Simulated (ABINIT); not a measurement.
Li2O:

```
O Li
1.0
     0.00000    2.32685    2.32685
     2.32685    0.00000    2.32685
     2.32685    2.32685    0.00000
O Li
1 2
Direct
  0.00000 0.00000 0.00000
  0.25000 0.25000 0.25000
  0.75000 0.75000 0.75000
```

The cell comes from a database or a generator and needn't be the stable form of this composition.

Base run:

```yaml
Program: ABINIT 10.8.3 (patched build)
Functional: HSE06
Potentials_or_basis: PseudoDojo NC SR PBE v0.4.1 standard
Cutoff: 952 eV
k_mesh: 6 × 6 × 6
Occupations: fixed
Spin: no spin polarisation
```

Its results: band gap on the k mesh 6.49 eV, indirect (least direct gap 6.69 eV).

The run is repeated on the same cell with these changes: functional from HSE06 to PBE. What comes out?

Band gap on the k mesh 4.96 eV, indirect (least direct gap 5.12 eV).

HSE06 gives the wider gap, since exact exchange removes part of the self-interaction.

Caveats: Libxc's HSE differs a little from that of other programs (some runs).

A k mesh can miss the band edges.

Wall times with 3 atoms in the input: PBE single point, 2 s; HSE06 single point, 11 min. They ran on 8 MPI ranks of Arm Neoverse V2. Launch command: `mpirun --bind-to none -np 8 abinit run.abi > log 2>&1`. Each time covers all that its run computed. The hosts were shared with other jobs, which can slow a run.
